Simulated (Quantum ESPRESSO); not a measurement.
YN, 2 atoms in the cell. Symmetry: F-43m, No. 216, cubic system. The conventional cell has a = 5.296 Å, b = 5.296 Å, c = 5.296 Å, α = 90.00°, β = 90.00°, γ = 90.00°. Y (site symmetry -43m) is surrounded by 4 N at 2.29 Å. Around N (site symmetry -43m) lie 4 Y at 2.29 Å. The cell comes from a database or a generator and needn't be the stable form of this composition.

| Item | Value |
| --- | --- |
| Program | Quantum ESPRESSO 7.5 |
| Task | phonons |
| Functional | PBE |
| Potentials or basis | JTH 2.0 PBE |
| Cutoff | 707 eV |
| Density cutoff | 4245 eV |
| k mesh | 6 × 6 × 6, shifted |
| Occupations | fermi-dirac, width 0.05 eV |
| Spin | no spin polarisation |
| Mixing beta | 0.5 |
| Most SCF iterations | 120 |
| SCF threshold | 4e-10 Ry |

Potentials or basis: JTH 2.0 PBE.

Run with:

```console
$ OMP_NUM_THREADS=1 pw.x -in pw.in > pw.out
$ OMP_NUM_THREADS=1 pw.x -in relax.in > relax.out
$ OMP_NUM_THREADS=1 pw.x -in gamma.in > gamma.out
$ OMP_NUM_THREADS=1 pw.x -in scf2.in > scf2.out
$ OMP_NUM_THREADS=1 ph.x -in ph.in > ph.out
$ OMP_NUM_THREADS=1 dynmat.x -in dynmat.in > dynmat.out
$ OMP_NUM_THREADS=1 dynmat.x -in dynmat_lo.in > dynmat_lo.out
```

Hardware: 1 thread of Arm Neoverse V1 (shared host).

**Question.** How long does it take, and how much memory?

**Answer.** Run time: 7.9 min on 1 thread of Arm Neoverse V1, with other jobs on the host, peak memory 0.14 GiB. Counts: scf iterations 60, k pools 1, bands 14, ion steps 4, k points 28, g dense 23289.
